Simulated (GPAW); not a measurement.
# Al (Fm-3m) in GPAW: settings compared, part 2 of 3

GPAW 26.7.0. The steps go on from the part before.

### 3 Band structure, revTPSS

The input, run.py:

```python
from ase.dft.bandgap import bandgap
from ase.io import read, write
from ase.units import GPa
from gpaw import GPAW, PW

atoms = read('Al.cif')

calc = GPAW(mode=PW(600),
            xc='MGGA_X_REVTPSS+MGGA_C_REVTPSS',
            kpts={'size': (11, 11, 11), 'gamma': True},
            occupations={'name': 'fermi-dirac', 'width': 0.05},
            nbands=7,
            convergence={'density': 1e-05, 'energy': 1e-05},
            eigensolver='davidson',
            maxiter=150,
            txt='gpaw.txt')
atoms.calc = calc
energy = atoms.get_potential_energy()
forces = atoms.get_forces()
stress = atoms.get_stress()
calc.write('gs.gpw')
write('result.traj', atoms)
print(f'Energy: {energy:.6f} eV')
print('Forces (eV/A):')
print(forces.round(4))
print('Stress (GPa):', (stress / GPa).round(3))
print('Fermi level:', round(calc.get_fermi_level(), 4), 'eV')
print(f'Gap: {bandgap(calc)[0]:.4f} eV, direct: {bandgap(calc, direct=True)[0]:.4f} eV')

path = atoms.cell.bandpath('GXWKGLUWLK,UX', npoints=60, eps=1e-4)
bs_calc = calc.fixed_density(kpts=path, symmetry='off', nbands=13,
                             convergence={'bands': 'CBM+6.0', 'eigenstates': 1e-6}, txt='bands.txt')
bs = bs_calc.band_structure()
bs.write('bs.json')
print(f'Gap on the path: {bandgap(bs_calc)[0]:.4f} eV')
```

The input, Al.cif:

```cif
data_Al
_cell_length_a 2.86350669
_cell_length_b 2.86350669
_cell_length_c 2.86350669
_cell_angle_alpha 60.00000000
_cell_angle_beta 60.00000000
_cell_angle_gamma 60.00000000
_space_group_name_H-M_alt 'P1'
_space_group_name_Hall 'P 1'
_space_group_IT_number 1
loop_
_space_group_symop_operation_xyz
'x,y,z'
loop_
_atom_site_label
_atom_site_type_symbol
_atom_site_symmetry_multiplicity
_atom_site_Wyckoff_symbol
_atom_site_fract_x
_atom_site_fract_y
_atom_site_fract_z
_atom_site_occupancy
Al1 Al 1 a 0.0000000000 0.0000000000 0.0000000000 1
```

Potentials or basis: GPAW PAW data sets (gpaw-data 1.2.1), pw.

Run with:

```bash
$ OMP_NUM_THREADS=1 python run.py
```

It took 33 s on 1 thread of Intel Xeon Platinum 8488C (Sapphire Rapids), shared host; peak memory 0.18 GiB.

The run converged. Its results:

| Quantity | Value |
| --- | --- |
| Free energy | -5.2478 eV |
| Pressure | -2.0 GPa |
| Band gap along the path | none (metal or under the smearing width) |

Levels at the corners of the path, in eV from the Fermi level:
```
point  band 1  band 2  band 3  band 4  band 5
    Γ  -11.13   12.58   12.58   12.58   14.18
    X   -2.94   -1.61    5.21    5.61    5.61
    W   -0.86   -0.86    0.14    1.14   15.83
    K   -1.90   -1.38   -0.39    6.58    8.19
    Γ  -11.13   12.58   12.58   12.58   14.18
    L   -4.61   -4.37   11.40   11.40   11.48
    U   -1.90   -1.38   -0.39    6.58    8.19
    W   -0.86   -0.86    0.14    1.14   15.83
    L   -4.61   -4.37   11.40   11.40   11.48
    K   -1.90   -1.38   -0.39    6.58    8.19
    U   -1.90   -1.38   -0.39    6.58    8.19
    X   -2.94   -1.61    5.21    5.61    5.61
```

Caveat: the PAW data sets were made with another functional, which shifts forces and pressure a little.

### 4 Equation of state, revTPSS

The input, run.py:

```python
from ase import Atoms
from ase.eos import EquationOfState
from ase.io import Trajectory
from ase.units import GPa
from gpaw import GPAW, PW

atoms = Atoms(['Al'],
              cell=[[0.0, 2.024805, 2.024805],
                    [2.024805, 0.0, 2.024805],
                    [2.024805, 2.024805, 0.0]],
              scaled_positions=[[0.0, 0.0, 0.0]],
              pbc=True)

traj = Trajectory('eos.traj', 'w')
volumes, energies = [], []
for x in [0.94, 0.96, 0.98, 1.0, 1.02, 1.04, 1.06]:
    a = atoms.copy()
    a.set_cell(atoms.cell * x**(1 / 3), scale_atoms=True)
    calc = GPAW(mode=PW(600),
                xc='MGGA_X_REVTPSS+MGGA_C_REVTPSS',
                kpts={'size': (11, 11, 11), 'gamma': True},
                occupations={'name': 'fermi-dirac', 'width': 0.05},
                nbands=7,
                convergence={'density': 1e-05, 'energy': 1e-05},
                eigensolver='davidson',
                maxiter=150,
                txt=f'eos-{x:.2f}.txt')
    a.calc = calc
    energies.append(a.get_potential_energy(force_consistent=True))
    volumes.append(a.get_volume())
    p = -a.get_stress()[:3].mean() / GPa
    calc.write(f'eos-{x:.2f}.gpw')
    traj.write(a)
    print(f'{x:.2f} {volumes[-1]:10.4f} A^3 {energies[-1]:14.6f} eV {p:9.3f} GPa', flush=True)

v0, e0, B = EquationOfState(volumes, energies, eos='birchmurnaghan').fit()
print(f'V0 = {v0:.4f} A^3, E0 = {e0:.6f} eV, B0 = {B / GPa:.2f} GPa')
```

Potentials or basis: GPAW PAW data sets (gpaw-data 1.2.1), pw.

Run with:

```bash
$ OMP_NUM_THREADS=1 python run.py
```

Output:

```text
__  _  _
 | _ |_)|_||  |
 |__||  | ||/\| - 26.7.0

Input parameters:
  mode=PW(ecut=600.0),
  convergence={'density': 1e-05, 'energy': 1e-05},
  eigensolver=Davidson(niter=2),
  kpts=MonkhorstPack(size=(11, 11, 11), gamma=True),
  maxiter=150,
  nbands=7,
  occupations=Occupations(name='fermi-dirac', width=0.05),
  xc=XC(name='MGGA_X_REVTPSS+MGGA_C_REVTPSS')

Diagonalizing LCAO Hamiltonian
Converting LCAO to pw mode

       Al

Atoms  # Å, Bohr magnetons
|   | symbol |        x |        y |        z |    initial magnetic moments |
|---|--------|----------|----------|----------|-----------------------------|
| 0 |     Al | 0.000000 | 0.000000 | 0.000000 | ( 0.0000,  0.0000,  0.0000) |

Unit cell  # Å
| periodic |        x |        y |        z |  lengths |    angles |
|----------|----------|----------|----------|----------|-----------|
|      yes | 0.000000 | 1.983471 | 1.983471 | 2.805051 | 60.000000 |
|      yes | 1.983471 | 0.000000 | 1.983471 | 2.805051 | 60.000000 |
|      yes | 1.983471 | 1.983471 | 0.000000 | 2.805051 | 60.000000 |

Number of symmetries: 48
Symmetry operations  # r_c * U_cc + t_c -> r_c
|    | kind |            matrix            |
|----|------|------------------------------|
|  0 |  σ   |  1, 0, 0,  1, 0,-1,  1,-1, 0 |
|  1 |  C2  |  1, 0, 0,  1,-1, 0,  1, 0,-1 |
|  2 |  E   |  1, 0, 0,  0, 1, 0,  0, 0, 1 |
|  3 |  σ   |  1, 0, 0,  0, 0, 1,  0, 1, 0 |
|  4 |  C4  |  1, 0,-1,  1, 0, 0,  1,-1, 0 |
|  5 |  S6  |  1, 0,-1,  1,-1, 0,  1, 0, 0 |
|  6 |  σ   |  1, 0,-1,  0, 1,-1,  0, 0,-1 |
|  7 |  C3  |  1, 0,-1,  0, 0,-1,  0, 1,-1 |
|  8 |  S6  |  1,-1, 0,  1, 0, 0,  1, 0,-1 |
|  9 |  C4  |  1,-1, 0,  1, 0,-1,  1, 0, 0 |
| 10 |  C3  |  1,-1, 0,  0,-1, 1,  0,-1, 0 |
| 11 |  σ   |  1,-1, 0,  0,-1, 0,  0,-1, 1 |
| 12 |  σ   |  0, 1, 0,  1, 0, 0,  0, 0, 1 |
| 13 |  C4  |  0, 1, 0,  0, 1,-1, -1, 1, 0 |
| 14 |  C3  |  0, 1, 0,  0, 0, 1,  1, 0, 0 |
| 15 |  S6  |  0, 1, 0, -1, 1, 0,  0, 1,-1 |
| 16 |  C2  |  0, 1,-1,  1, 0,-1,  0, 0,-1 |
| 17 |  σ   |  0, 1,-1,  0, 1, 0, -1, 1, 0 |
| 18 |  S4  |  0, 1,-1,  0, 0,-1,  1, 0,-1 |
| 19 |  C4  |  0, 1,-1, -1, 1, 0,  0, 1, 0 |
| 20 |  C3  |  0, 0, 1,  1, 0, 0,  0, 1, 0 |
| 21 |  σ   |  0, 0, 1,  0, 1, 0,  1, 0, 0 |
| 22 |  S6  |  0, 0, 1,  0,-1, 1, -1, 0, 1 |
| 23 |  C4  |  0, 0, 1, -1, 0, 1,  0,-1, 1 |
| 24 |  S4  |  0, 0,-1,  1, 0,-1,  0, 1,-1 |
| 25 |  C3  |  0, 0,-1,  0, 1,-1,  1, 0,-1 |
| 26 |  C2  |  0, 0,-1,  0,-1, 0, -1, 0, 0 |
| 27 |  S6  |  0, 0,-1, -1, 0, 0,  0,-1, 0 |
| 28 |  S4  |  0,-1, 1,  1,-1, 0,  0,-1, 0 |
| 29 |  C4  |  0,-1, 1,  0, 0, 1, -1, 0, 1 |
| 30 |  C2  |  0,-1, 1,  0,-1, 0,  1,-1, 0 |
| 31 |  σ   |  0,-1, 1, -1, 0, 1,  0, 0, 1 |
| 32 |  C3  |  0,-1, 0,  1,-1, 0,  0,-1, 1 |
| 33 |  S6  |  0,-1, 0,  0, 0,-1, -1, 0, 0 |
| 34 |  S4  |  0,-1, 0,  0,-1, 1,  1,-1, 0 |
| 35 |  C2  |  0,-1, 0, -1, 0, 0,  0, 0,-1 |
| 36 |  C2  | -1, 1, 0,  0, 1, 0,  0, 1,-1 |
| 37 |  S6  | -1, 1, 0,  0, 1,-1,  0, 1, 0 |
| 38 |  S4  | -1, 1, 0, -1, 0, 1, -1, 0, 0 |
| 39 |  C3  | -1, 1, 0, -1, 0, 0, -1, 0, 1 |
| 40 |  S6  | -1, 0, 1,  0, 0, 1,  0,-1, 1 |
| 41 |  C2  | -1, 0, 1,  0,-1, 1,  0, 0, 1 |
| 42 |  C3  | -1, 0, 1, -1, 1, 0, -1, 0, 0 |
| 43 |  S4  | -1, 0, 1, -1, 0, 0, -1, 1, 0 |
| 44 |  C2  | -1, 0, 0,  0, 0,-1,  0,-1, 0 |
| 45 |  i   | -1, 0, 0,  0,-1, 0,  0, 0,-1 |
| 46 |  σ   | -1, 0, 0, -1, 1, 0, -1, 0, 1 |
| 47 |  C2  | -1, 0, 0, -1, 0, 1, -1, 1, 0 |

BZ-sampling:
  Number of BZ points: 1331
  Number of IBZ points: 56

  Monkhorst-Pack size: [11, 11, 11]
  Monkhorst-Pack shift: [0, 0, 0]

K-points  # in reciprocal-cell coordinates
|     |                                coordinates |     weight |
|-----|--------------------------------------------|------------|
|   0 | (  0.00000000,   0.00000000,   0.00000000) | 0.00075131 |
|   1 | (  0.09090909,   0.09090909,   0.00000000) | 0.00450789 |
|   2 | (  0.09090909,   0.09090909,   0.09090909) | 0.00601052 |
|   3 | (  0.18181818,   0.09090909,   0.09090909) | 0.00901578 |
|   4 | (  0.18181818,   0.18181818,   0.00000000) | 0.00450789 |
|   5 | (  0.18181818,   0.18181818,   0.09090909) | 0.01803156 |
|   6 | (  0.18181818,   0.18181818,   0.18181818) | 0.00601052 |
|   7 | (  0.27272727,   0.18181818,   0.09090909) | 0.01803156 |
|   8 | (  0.27272727,   0.18181818,   0.18181818) | 0.01803156 |
|   9 | (  0.27272727,   0.27272727,   0.00000000) | 0.00450789 |
| ... |                                            |            |
|  55 | (  0.45454545,   0.45454545,   0.45454545) | 0.00601052 |

Plane wave coefficients: 534
Cutoff: 600.0 eV

Spin-components: 1 (collinear spins)
Bands:           7
Projectors:      5
Spin-degeneracy: 2
Datatype:        complex128

Parallelization:
  kpt:    1
  domain: 1
  band:   1

Density:
  Valence electrons: 3.0
  Components: 1
  Grid points: [16 16 16]
  Charge: 0.0  # |e|

Potential:
  Grid points: [16 16 16]

species:
  Al:
    name:    Aluminium
    Z:       13.0
    valence: 3
    core:    10
    charge:  0.0  # [|e|]
    compensation charges:
      type: gauss
      rc: 0.34  # [Å]
      lmax: 2
    cutoffs:
      filter: 1.91  # [Å]
      core: 2.36  # [Å]
    projectors
    | kind |    occ | energy [eV] | rcut [Å] |
    |------|--------|-------------|----------|
    |   3s |  2.000 |      -7.753 |    1.085 |
    |   3p |  1.000 |      -2.712 |    1.085 |
    |    s |        |      19.459 |    1.085 |
    |    p |        |      24.499 |    1.085 |
    |    d |        |       0.000 |    1.085 |

    Using partial waves for Al as LCAO basis

Reference energy: -6603.423265  # eV

eigensolver:
  Davidson
  Converge bands: occupied
  niter=2

density mixing:
  MSR1-Mixer
  Pratt-step length: 0.05
  Maximum mixing coefficient: 0.75
  Old densities: 10
  SVD Regularization: 0.005
  Good broyden scale: 1.0
  Trust region scale: 1.0
  Backstep threshold: 4.0
  History deletion threshold: 6.0
  Fourier metric: weight=20.0, sigma=0.015

occupation numbers:
  Fermi-Dirac:
    width: 0.0500  # eV

poisson solver:
  ecut: 4800.0  # eV

xc functional:
  name: MGGA_X_REVTPSS+MGGA_C_REVTPSS with 2 nearest neighbor stencil

convergence criteria:
- Maximum integral of absolute [dens]ity change: 1e-05 electrons / valence electron
- Maximum [total energy] change in last 3 cyles: 1e-05 eV / valence electron
- Maximum integral of absolute [eigenst]ate change: 4e-08 eV^2 / valence electron
maximum number of iterations: 150

SCF iterations
|iter     | |      energy | eigst |  dens |
|---------|-|-------------|-------|-------|
|iter:   1| |   64.772175 | +4.16 |       |
|iter:   2| |   -5.190184 | -0.08 | -0.84 |
|iter:   3| |   -5.224788 | -2.34 | -0.90 |
|iter:   4| |   -5.223992 | -4.14 | -0.92 |
|iter:   5| |   -5.224334 | -4.49 | -0.94 |
|iter:   6| |   -5.226675 | -3.26 | -0.98 |
|iter:   7| |   -5.235432 | -2.97 | -1.22 |
|iter:   8| |   -5.251918 | -3.01 | -2.06 |
|iter:   9| |   -5.251916 | -4.66 | -1.27 |
|iter:  10| |   -5.251923c| -6.21 | -1.27 |
|iter:  11| |   -5.251928c| -7.19 | -1.27 |
|iter:  12| |   -5.251934c| -8.00c| -1.27 |
|iter:  13| |   -5.237000 | -3.28 | -1.27 |
|iter:  14| |   -5.242061 | -2.94 | -2.11 |
|iter:  15| |   -5.242185 | -5.15 | -2.57 |
|iter:  16| |   -5.242198 | -6.56 | -3.05 |
|iter:  17| |   -5.242213c| -5.86 | -3.18 |
|iter:  18| |   -5.242213c| -9.07c| -4.52 |
|iter:  19| |   -5.242213c| -8.78c| -4.94 |
|iter:  20| |   -5.242213c|-10.59c| -5.78c|

Converged in 20 steps
Energy contributions relative to reference atoms: (reference = -6603.423265)

Energy contributions:
  Kinetic:           3.760266
  Coulomb:          -1.459046
  Zero:             -0.024371
  External:          0.000000
  Xc:               -7.517129
  Entropy:          -0.003866
  Spinorbit:         0.000000
  ----------------------------
  Free energy:      -5.244146
  Extrapolated:     -5.242213

dipole moment: (-6.781282, -6.781282, -6.781282)  # |e|*Ang

Fermi level: 7.689
Eigenvalues  # (at kpt = [0.000, 0.000, 0.000])
| band index |      eig [eV] | occ [0-2] |
|------------|---------------|-----------|
|          0 |        -3.868 |     2.000 |
|          1 |        20.634 |     0.000 |
|          2 |        20.634 |     0.000 |
|          3 |        20.634 |     0.000 |
|          4 |        22.715 |     0.000 |
|          5 |        22.715 |     0.000 |
|          6 |        22.715 |     0.000 |

No gap
No difference between direct/indirect transitions

Stress tensor  # eV/Ang^3
|         x |         y |         z |
|-----------|-----------|-----------|
| -0.021866 |  0.000000 |  0.000000 |
|  0.000000 | -0.021866 | -0.000000 |
|  0.000000 | -0.000000 | -0.021866 |

# Writing to eos-0.94.gpw (mode='')
```

Wall time 2.3 min (1 thread of Intel Xeon Platinum 8488C (Sapphire Rapids), shared host); peak memory 0.31 GiB.

Results:

```yaml
Equilibrium_volume: "16.20 Å³/atom (rough: see the caveat)"
Bulk_modulus: 87 GPa (rough)
```

Energy against volume, from the lowest point:
| volume (Å³/atom) | energy (meV/atom) |
| --- | --- |
| 15.607 | 6.19 |
| 15.939 | 1.08 |
| 16.271 | 0.00 |
| 16.603 | 2.54 |
| 16.935 | 8.35 |
| 17.267 | 17.05 |
| 17.599 | 28.37 |

Caveat: the PAW data sets were made with another functional, which shifts forces and pressure a little.

(Part 2 of 3 ends here.)
